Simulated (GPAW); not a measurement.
# Ge (Fd-3m) in GPAW: settings compared

The runs below take Ge through band structure, equation of state, with BLYP, M06-L+D4, RPBE.

All numbers are computed with GPAW 26.7.0; they aren't measurements. Logs are shortened: lines on timing, memory, paths and dates and some standing lists are left out, and cuts for length are marked. The log counts tension as positive stress, the text compression.

**Experimental background.**

From “Electronic and optical properties of SixGe1-x-ySny alloys lattice-matched to Ge”, 2021, arxiv:2109.02782, for a bulk crystal of Ge at 300 K: band gap 0.807 eV (direct).

The runs below are set against these values where they give the same quantity.

### 1 Starting point

Symmetry: Fd-3m, No. 227, cubic system. Conventional cell: a = 5.658 Å, b = 5.658 Å, c = 5.658 Å, α = 90.00°, β = 90.00°, γ = 90.00°. Ge (site symmetry -43m) has 4 Ge at 2.45 Å as nearest neighbours.

### 2 Band structure, BLYP, spin-orbit coupling, no magnetisation

Input file run.py:

```python
import numpy as np
from ase.dft.bandgap import bandgap
from ase.io import read, write
from ase.units import GPa
from gpaw import GPAW, PW, setup_paths
from gpaw.spinorbit import soc_eigenstates

setup_paths.insert(0, '.')

atoms = read('Ge.cif')

calc = GPAW(mode=PW(600),
            xc='BLYP',
            kpts={'size': (8, 8, 8), 'gamma': True},
            occupations={'name': 'fermi-dirac', 'width': 0.05},
            nbands=11,
            convergence={'density': 1e-05, 'energy': 1e-05},
            eigensolver='davidson',
            maxiter=150,
            txt='gpaw.txt')
atoms.calc = calc
energy = atoms.get_potential_energy()
forces = atoms.get_forces()
stress = atoms.get_stress()
calc.write('gs.gpw')
write('result.traj', atoms)
print(f'Energy: {energy:.6f} eV')
print('Forces (eV/A):')
print(forces.round(4))
print('Stress (GPa):', (stress / GPa).round(3))
print('Fermi level:', round(calc.get_fermi_level(), 4), 'eV')
print(f'Gap: {bandgap(calc)[0]:.4f} eV, direct: {bandgap(calc, direct=True)[0]:.4f} eV')

path = atoms.cell.bandpath('GXWKGLUWLK,UX', npoints=100, eps=1e-4)
bs_calc = calc.fixed_density(kpts=path, symmetry='off', nbands=21,
                             convergence={'bands': 'CBM+6.0', 'eigenstates': 1e-6}, txt='bands.txt')
bs = bs_calc.band_structure()
bs.write('bs.json')
print(f'Gap on the path: {bandgap(bs_calc)[0]:.4f} eV')

soc = soc_eigenstates(bs_calc, theta=54.7, phi=45)
np.savetxt('soc_bands.dat', soc.eigenvalues(), fmt='%.4f')
mesh = soc_eigenstates('gs.gpw', theta=54.7, phi=45)
np.savetxt('soc_mesh.dat', mesh.eigenvalues(), fmt='%.4f')
print('Fermi level with spin-orbit coupling:', round(mesh.fermi_level, 4), 'eV')
```

Input file Ge.cif:

```cif
data_Ge
_cell_length_a 4.00068289
_cell_length_b 4.00068289
_cell_length_c 4.00068289
_cell_angle_alpha 60.00000000
_cell_angle_beta 60.00000000
_cell_angle_gamma 60.00000000
_space_group_name_H-M_alt 'P1'
_space_group_name_Hall 'P 1'
_space_group_IT_number 1
loop_
_space_group_symop_operation_xyz
'x,y,z'
loop_
_atom_site_label
_atom_site_type_symbol
_atom_site_symmetry_multiplicity
_atom_site_Wyckoff_symbol
_atom_site_fract_x
_atom_site_fract_y
_atom_site_fract_z
_atom_site_occupancy
Ge1 Ge 1 a 0.7500000000 0.7500000000 0.7500000000 1
Ge2 Ge 1 a 0.5000000000 0.5000000000 0.5000000000 1
```

Potentials or basis: PAW data sets generated in the run's folder for this functional, pw.

Started as:

```bash
gpaw-setup -f BLYP Ge
OMP_NUM_THREADS=1 python run.py
```

gpaw.txt:

```text
__  _  _
 | _ |_)|_||  |
 |__||  | ||/\| - 26.7.0

Input parameters:
  mode=PW(ecut=600.0),
  convergence={'density': 1e-05, 'energy': 1e-05},
  eigensolver=Davidson(niter=2),
  kpts=MonkhorstPack(size=(8, 8, 8), gamma=True),
  maxiter=150,
  nbands=11,
  occupations=Occupations(name='fermi-dirac', width=0.05),
  xc=XC(name='BLYP')

Diagonalizing LCAO Hamiltonian
Converting LCAO to pw mode

             Ge
       Ge

Atoms  # Å, Bohr magnetons
|   | symbol |        x |        y |        z |    initial magnetic moments |
|---|--------|----------|----------|----------|-----------------------------|
| 0 |     Ge | 6.001024 | 3.464693 | 2.449908 | ( 0.0000,  0.0000,  0.0000) |
| 1 |     Ge | 4.000683 | 2.309795 | 1.633272 | ( 0.0000,  0.0000,  0.0000) |

Unit cell  # Å
| periodic |        x |        y |        z |  lengths |    angles |
|----------|----------|----------|----------|----------|-----------|
|      yes | 4.000683 | 0.000000 | 0.000000 | 4.000683 | 60.000000 |
|      yes | 2.000341 | 3.464693 | 0.000000 | 4.000683 | 60.000000 |
|      yes | 2.000341 | 1.154898 | 3.266544 | 4.000683 | 60.000000 |

Number of symmetries: 24
Symmetry operations  # r_c * U_cc + t_c -> r_c
|    | kind |            matrix            |
|----|------|------------------------------|
|  0 |  E   |  1, 0, 0,  0, 1, 0,  0, 0, 1 |
|  1 |  σ   |  1, 0, 0,  0, 0, 1,  0, 1, 0 |
|  2 |  σ   |  1, 0,-1,  0, 1,-1,  0, 0,-1 |
|  3 |  C3  |  1, 0,-1,  0, 0,-1,  0, 1,-1 |
|  4 |  C3  |  1,-1, 0,  0,-1, 1,  0,-1, 0 |
|  5 |  σ   |  1,-1, 0,  0,-1, 0,  0,-1, 1 |
|  6 |  σ   |  0, 1, 0,  1, 0, 0,  0, 0, 1 |
|  7 |  C3  |  0, 1, 0,  0, 0, 1,  1, 0, 0 |
|  8 |  C2  |  0, 1,-1,  1, 0,-1,  0, 0,-1 |
|  9 |  S4  |  0, 1,-1,  0, 0,-1,  1, 0,-1 |
| 10 |  C3  |  0, 0, 1,  1, 0, 0,  0, 1, 0 |
| 11 |  σ   |  0, 0, 1,  0, 1, 0,  1, 0, 0 |
| 12 |  S4  |  0, 0,-1,  1, 0,-1,  0, 1,-1 |
| 13 |  C3  |  0, 0,-1,  0, 1,-1,  1, 0,-1 |
| 14 |  S4  |  0,-1, 1,  1,-1, 0,  0,-1, 0 |
| 15 |  C2  |  0,-1, 1,  0,-1, 0,  1,-1, 0 |
| 16 |  C3  |  0,-1, 0,  1,-1, 0,  0,-1, 1 |
| 17 |  S4  |  0,-1, 0,  0,-1, 1,  1,-1, 0 |
| 18 |  S4  | -1, 1, 0, -1, 0, 1, -1, 0, 0 |
| 19 |  C3  | -1, 1, 0, -1, 0, 0, -1, 0, 1 |
| 20 |  C3  | -1, 0, 1, -1, 1, 0, -1, 0, 0 |
| 21 |  S4  | -1, 0, 1, -1, 0, 0, -1, 1, 0 |
| 22 |  σ   | -1, 0, 0, -1, 1, 0, -1, 0, 1 |
| 23 |  C2  | -1, 0, 0, -1, 0, 1, -1, 1, 0 |

BZ-sampling:
  Number of BZ points: 512
  Number of IBZ points: 29

  Monkhorst-Pack size: [8, 8, 8]
  Monkhorst-Pack shift: [0.0625, 0.0625, 0.0625]

K-points  # in reciprocal-cell coordinates
|     |                                coordinates |     weight |
|-----|--------------------------------------------|------------|
|   0 | (  0.00000000,   0.00000000,   0.00000000) | 0.00195312 |
|   1 | (  0.12500000,   0.12500000,   0.00000000) | 0.01171875 |
|   2 | (  0.12500000,   0.12500000,   0.12500000) | 0.01562500 |
|   3 | (  0.25000000,   0.12500000,   0.12500000) | 0.02343750 |
|   4 | (  0.25000000,   0.25000000,   0.00000000) | 0.01171875 |
|   5 | (  0.25000000,   0.25000000,   0.12500000) | 0.04687500 |
|   6 | (  0.25000000,   0.25000000,   0.25000000) | 0.01562500 |
|   7 | (  0.37500000,   0.25000000,  -0.37500000) | 0.04687500 |
|   8 | (  0.37500000,   0.25000000,   0.12500000) | 0.04687500 |
|   9 | (  0.37500000,   0.25000000,   0.25000000) | 0.04687500 |
| ... |                                            |            |
|  28 | (  0.50000000,   0.50000000,   0.50000000) | 0.00781250 |

Plane wave coefficients: 1540
Cutoff: 600.0 eV

Spin-components: 1 (collinear spins)
Bands:           11
Projectors:      10
Spin-degeneracy: 2
Datatype:        complex128

Parallelization:
  kpt:    1
  domain: 1
  band:   1

Density:
  Valence electrons: 8.0
  Components: 1
  Grid points: [24 24 24]
  Charge: 0.0  # |e|

Potential:
  Grid points: [24 24 24]

species:
  Ge:
    name:    Germanium
    Z:       32.0
    valence: 4
    core:    28
    charge:  0.0  # [|e|]
    compensation charges:
      type: gauss
      rc: 0.32  # [Å]
      lmax: 2
    cutoffs:
      filter: 1.77  # [Å]
      core: 3.42  # [Å]
    projectors
    | kind |    occ | energy [eV] | rcut [Å] |
    |------|--------|-------------|----------|
    |   4s |  2.000 |     -11.662 |    1.005 |
    |   4p |  2.000 |      -3.790 |    1.005 |
    |    s |        |      15.550 |    1.005 |
    |    p |        |      23.421 |    1.005 |
    |    d |        |       0.000 |    1.005 |

    Using partial waves for Ge as LCAO basis

Reference energy: -114217.162707  # eV

eigensolver:
  Davidson
  Converge bands: occupied
  niter=2

density mixing:
  MSR1-Mixer
  Pratt-step length: 0.05
  Maximum mixing coefficient: 0.75
  Old densities: 10
  SVD Regularization: 0.005
  Good broyden scale: 1.0
  Trust region scale: 1.0
  Backstep threshold: 4.0
  History deletion threshold: 6.0
  Fourier metric: weight=20.0, sigma=0.015

occupation numbers:
  Fermi-Dirac:
    width: 0.0500  # eV

poisson solver:
  ecut: 4800.0  # eV

xc functional:
  name: BLYP with 2 nearest neighbor stencil

convergence criteria:
- Maximum integral of absolute [dens]ity change: 1e-05 electrons / valence electron
- Maximum [total energy] change in last 3 cyles: 1e-05 eV / valence electron
- Maximum integral of absolute [eigenst]ate change: 4e-08 eV^2 / valence electron
maximum number of iterations: 150

SCF iterations
|iter     | |      energy | eigst |  dens |
|---------|-|-------------|-------|-------|
|iter:   1| |   -7.574216 | -0.35 |       |
|iter:   2| |   -7.569015 | -2.51 | -0.89 |
|iter:   3| |   -7.513868 | -2.45 | -0.91 |
|iter:   4| |   -7.515013 | -3.56 | -1.55 |
|iter:   5| |   -7.515070 | -4.71 | -2.17 |
|iter:   6| |   -7.515073c| -5.94 | -3.31 |
|iter:   7| |   -7.515074c| -6.80 | -3.72 |
|iter:   8| |   -7.515074c| -7.72c| -5.02c|

Converged in 8 steps
Energy contributions relative to reference atoms: (reference = -114217.162707)

Energy contributions:
  Kinetic:          33.316418
  Coulomb:         -29.776840
  Zero:              0.013415
  External:          0.000000
  Xc:              -11.067751
  Entropy:          -0.000634
  Spinorbit:         0.000000
  ----------------------------
  Free energy:      -7.515391
  Extrapolated:     -7.515074

dipole moment: (5.136812, 2.965740, 2.097095)  # |e|*Ang

Fermi level: 6.415
Eigenvalues  # (at kpt = [0.000, 0.000, 0.000])
| band index |      eig [eV] | occ [0-2] |
|------------|---------------|-----------|
|          0 |        -6.382 |     2.000 |
|          1 |         6.247 |     1.934 |
|          2 |         6.392 |     1.223 |
|          3 |         6.392 |     1.223 |
|          4 |         6.392 |     1.223 |
|          5 |         8.984 |     0.000 |
|          6 |         8.984 |     0.000 |
|          7 |         8.984 |     0.000 |
|          8 |        13.127 |     0.000 |
|          9 |        15.948 |     0.000 |
|         10 |        16.926 |     0.000 |

No gap
No difference between direct/indirect transitions

Forces  # eV/Ang
|        x |       y |       z |
|----------|---------|---------|
|  0.00000 | 0.00000 | 0.00000 |  # Ge   0
| -0.00000 | 0.00000 | 0.00000 |  # Ge   1

Stress tensor  # eV/Ang^3
|         x |         y |         z |
|-----------|-----------|-----------|
| -0.047522 |  0.000000 |  0.000000 |
|  0.000000 | -0.047522 |  0.000000 |
|  0.000000 |  0.000000 | -0.047522 |

# Writing to gs.gpw (mode='')
```

Wall time 18 s (1 thread of Intel Xeon 6975P-C (Granite Rapids), shared host); peak memory 0.26 GiB.

Results:

* Free energy: -7.5154 eV
* Pressure: 7.6 GPa
* Band gap along the path: none (metal or under the smearing width)

Levels at the corners of the path, in eV from the Fermi level:
```
point  band 6  band 7  band 8  band 9  band 10  band 11
    Γ   -0.21    0.04    0.04    0.04     0.04     2.37
    X   -3.10   -3.10   -3.10    0.82     0.82     0.82
    W   -3.93   -3.85   -3.85    4.19     4.19     4.34
    K   -4.31   -2.66   -2.66    1.21     1.21     4.11
    Γ   -0.21    0.04    0.04    0.04     0.04     2.37
    L   -1.56   -1.36   -1.36    0.11     0.11     3.71
    U   -4.31   -2.66   -2.66    1.21     1.21     4.11
    W   -3.93   -3.85   -3.85    4.19     4.19     4.34
    L   -1.56   -1.36   -1.36    0.11     0.11     3.71
    K   -4.31   -2.66   -2.66    1.21     1.21     4.11
    U   -4.31   -2.66   -2.66    1.21     1.21     4.11
    X   -3.10   -3.10   -3.10    0.82     0.82     0.82
```

Caveat: spin-orbit coupling was added after a scalar SCF, so levels and gaps hold it while energy, forces, pressure and moments don't; this program's spin-orbit splittings come out too wide for heavy elements; this crystal is a semiconductor, whose small gap the functional closes, so the metal is an error of the method.

### 3 Equation of state, M06-L+D4

Input file run.py:

```python
from ase.calculators.mixing import SumCalculator
from ase.eos import EquationOfState
from ase.io import Trajectory, read
from ase.units import GPa
from dftd4.ase import DFTD4
from gpaw import GPAW, PW

atoms = read('POSCAR')

traj = Trajectory('eos.traj', 'w')
volumes, energies = [], []
for x in [0.94, 0.96, 0.98, 1.0, 1.02, 1.04, 1.06]:
    a = atoms.copy()
    a.set_cell(atoms.cell * x**(1 / 3), scale_atoms=True)
    calc = GPAW(mode=PW(600),
                xc='M06-L',
                kpts={'size': (8, 8, 8), 'gamma': True},
                occupations={'name': 'fermi-dirac', 'width': 0.05},
                nbands=11,
                convergence={'density': 1e-05, 'energy': 1e-05},
                maxiter=150,
                txt=f'eos-{x:.2f}.txt')
    a.calc = SumCalculator([calc, DFTD4(method='m06l')])
    energies.append(a.get_potential_energy())
    volumes.append(a.get_volume())
    p = -a.get_stress()[:3].mean() / GPa
    calc.write(f'eos-{x:.2f}.gpw')
    traj.write(a)
    print(f'{x:.2f} {volumes[-1]:10.4f} A^3 {energies[-1]:14.6f} eV {p:9.3f} GPa', flush=True)

v0, e0, B = EquationOfState(volumes, energies, eos='birchmurnaghan').fit()
print(f'V0 = {v0:.4f} A^3, E0 = {e0:.6f} eV, B0 = {B / GPa:.2f} GPa')
```

Input file POSCAR:

```
Ge
1.0
    0.0000000000      2.8289100000      2.8289100000
    2.8289100000      0.0000000000      2.8289100000
    2.8289100000      2.8289100000      0.0000000000
Ge
2
Direct
    0.7500000000      0.7500000000      0.7500000000
    0.5000000000      0.5000000000      0.5000000000
```

Potentials or basis: GPAW PAW data sets (gpaw-data 1.2.1), pw.

Started as:

```bash
OMP_NUM_THREADS=1 python run.py
```

It took 4.9 min on 1 thread of Intel Xeon 6975P-C (Granite Rapids), shared host; peak memory 0.47 GiB.

It converged, with:

```
Equilibrium volume : 23.62 Å³/atom (rough: see the caveat)
Bulk modulus       : 60 GPa (rough)
```

Energy against volume, from the lowest point:
```csv
volume (Å³/atom),energy (meV/atom)
21.281,55.26
21.733,34.06
22.186,18.96
22.639,8.36
23.092,2.22
23.545,0.00
23.997,1.07
```

Caveat: the PAW data sets were made with another functional, which shifts forces and pressure a little.

### 4 Equation of state, RPBE

run.py, as its differences from that of step 3:

```diff
@@ -1,2 +1,3 @@
-from ase.calculators.mixing import SumCalculator
+import spglib
+from ase import Atoms
 from ase.eos import EquationOfState
@@ -4,6 +5,8 @@
 from ase.units import GPa
-from dftd4.ase import DFTD4
 from gpaw import GPAW, PW
 
-atoms = read('POSCAR')
+atoms = read('Ge.cif')
+cell, positions, numbers = spglib.find_primitive(
+    (atoms.cell[:], atoms.get_scaled_positions(), atoms.numbers), symprec=1e-4)
+atoms = Atoms(numbers, cell=cell, scaled_positions=positions, pbc=True)
 
@@ -15,3 +18,3 @@
     calc = GPAW(mode=PW(600),
-                xc='M06-L',
+                xc='RPBE',
                 kpts={'size': (8, 8, 8), 'gamma': True},
@@ -22,4 +25,4 @@
                 txt=f'eos-{x:.2f}.txt')
-    a.calc = SumCalculator([calc, DFTD4(method='m06l')])
-    energies.append(a.get_potential_energy())
+    a.calc = calc
+    energies.append(a.get_potential_energy(force_consistent=True))
     volumes.append(a.get_volume())
```

Input file Ge.cif:

```cif
data_Ge
_cell_length_a 5.65782000
_cell_length_b 5.65782000
_cell_length_c 5.65782000
_cell_angle_alpha 90.00000000
_cell_angle_beta 90.00000000
_cell_angle_gamma 90.00000000
_space_group_name_H-M_alt 'Fd-3m'
_space_group_name_Hall 'F 4d 2 3 -1d'
_space_group_IT_number 227
loop_
_space_group_symop_operation_xyz
'x,y,z'
'-y+1/4,x+1/4,z+1/4'
'-x,-y+1/2,z+1/2'
'y+3/4,-x+1/4,z+3/4'
'x,-y,-z'
'-y+1/4,-x+3/4,-z+3/4'
'-x,y+1/2,-z+1/2'
'y+3/4,x+3/4,-z+1/4'
'z,x,y'
'z+1/4,-y+1/4,x+1/4'
'z+1/2,-x,-y+1/2'
'z+3/4,y+3/4,-x+1/4'
'-z,x,-y'
'-z+3/4,-y+1/4,-x+3/4'
'-z+1/2,-x,y+1/2'
'-z+1/4,y+3/4,x+3/4'
'y,z,x'
'x+1/4,z+1/4,-y+1/4'
'-y+1/2,z+1/2,-x'
'-x+1/4,z+3/4,y+3/4'
'-y,-z,x'
'-x+3/4,-z+3/4,-y+1/4'
'y+1/2,-z+1/2,-x'
'x+3/4,-z+1/4,y+3/4'
'-x+1/4,-y+1/4,-z+1/4'
'y,-x,-z'
'x+1/4,y+3/4,-z+3/4'
'-y+1/2,x,-z+1/2'
'-x+1/4,y+1/4,z+1/4'
'y,x+1/2,z+1/2'
'x+1/4,-y+3/4,z+3/4'
'-y+1/2,-x+1/2,z'
'-z+1/4,-x+1/4,-y+1/4'
'-z,y,-x'
'-z+3/4,x+1/4,y+3/4'
'-z+1/2,-y+1/2,x'
'z+1/4,-x+1/4,y+1/4'
'z+1/2,y,x+1/2'
'z+3/4,x+1/4,-y+3/4'
'z,-y+1/2,-x+1/2'
'-y+1/4,-z+1/4,-x+1/4'
[... 89 lines left out ...]
'-z+1/4,x+1/4,y+1/4'
'-z,-y+1/2,x+1/2'
'z+3/4,-x+1/4,y+3/4'
'z,y,x'
'z+1/4,x+1/4,-y+1/4'
'z+1/2,-y+1/2,-x'
'-y+3/4,-z+1/4,-x+3/4'
'-x+1/2,-z,y+1/2'
'y+1/4,-z+3/4,x+3/4'
'x+1/2,-z+1/2,-y'
'y+3/4,z+1/4,-x+3/4'
'x,z+1/2,y+1/2'
'-y+1/4,z+3/4,x+3/4'
'-x,z,-y'
'x+1/2,y+1/2,z'
'-y+3/4,x+3/4,z+1/4'
'-x+1/2,-y,z+1/2'
'y+1/4,-x+3/4,z+3/4'
'x+1/2,-y+1/2,-z'
'-y+3/4,-x+1/4,-z+3/4'
'-x+1/2,y,-z+1/2'
'y+1/4,x+1/4,-z+1/4'
'z+1/2,x+1/2,y'
'z+3/4,-y+3/4,x+1/4'
'z,-x+1/2,-y+1/2'
'z+1/4,y+1/4,-x+1/4'
'-z+1/2,x+1/2,-y'
'-z+1/4,-y+3/4,-x+3/4'
'-z,-x+1/2,y+1/2'
'-z+3/4,y+1/4,x+3/4'
'y+1/2,z+1/2,x'
'x+3/4,z+3/4,-y+1/4'
'-y,z,-x'
'-x+3/4,z+1/4,y+3/4'
'-y+1/2,-z+1/2,x'
'-x+1/4,-z+1/4,-y+1/4'
'y,-z,-x'
'x+1/4,-z+3/4,y+3/4'
'-x+3/4,-y+3/4,-z+1/4'
'y+1/2,-x+1/2,-z'
'x+3/4,y+1/4,-z+3/4'
'-y,x+1/2,-z+1/2'
'-x+3/4,y+3/4,z+1/4'
'y+1/2,x,z+1/2'
'x+3/4,-y+1/4,z+3/4'
'-y,-x,z'
'-z+3/4,-x+3/4,-y+1/4'
'-z+1/2,y+1/2,-x'
'-z+1/4,x+3/4,y+3/4'
'-z,-y,x'
'z+3/4,-x+3/4,y+1/4'
'z,y+1/2,x+1/2'
'z+1/4,x+3/4,-y+3/4'
'z+1/2,-y,-x+1/2'
'-y+3/4,-z+3/4,-x+1/4'
'-x+1/2,-z+1/2,y'
'y+1/4,-z+1/4,x+1/4'
'x+1/2,-z,-y+1/2'
'y+3/4,z+3/4,-x+1/4'
'x,z,y'
'-y+1/4,z+1/4,x+1/4'
'-x,z+1/2,-y+1/2'
loop_
_atom_site_label
_atom_site_type_symbol
_atom_site_symmetry_multiplicity
_atom_site_Wyckoff_symbol
_atom_site_fract_x
_atom_site_fract_y
_atom_site_fract_z
_atom_site_occupancy
Ge1 Ge 8 a 0.2500000000 0.2500000000 0.2500000000 1
```

Potentials or basis: the program's PAW data sets (release 1.2.1) made for this functional, pw.

Started as:

```bash
OMP_NUM_THREADS=1 python run.py
```

Run time: 33 s. Hardware: 1 thread of Intel Xeon 6975P-C (Granite Rapids), shared host; peak memory 0.24 GiB.

The run converged. Its results:

```yaml
Equilibrium_volume: "24.72 Å³/atom (rough: see the caveat)"
Bulk_modulus: 52 GPa (rough)
```

Energy against volume, from the lowest point:
```csv
volume (Å³/atom),energy (meV/atom)
21.281,102.31
21.733,72.72
22.186,48.92
22.639,30.34
23.092,16.31
23.545,6.30
23.997,0.00
```

Caveat: the minimum lies near or beyond the end of the volumes run.

### 5 Comparison with measurements

Step 2. A measured gap of Ge is 0.807 eV (direct; 300 K; “Electronic and optical properties of SixGe1-x-ySny alloys lattice-matched to Ge”, 2021, arxiv:2109.02782); the calculated 0.00 eV misses it by -0.81 eV. 3 values of this kind are on record (0.666 to 0.807 eV); this one was drawn at random among those near their median. The value is that of BLYP, without temperature or zero-point motion. Semilocal functionals fall short of measured gaps as a rule.
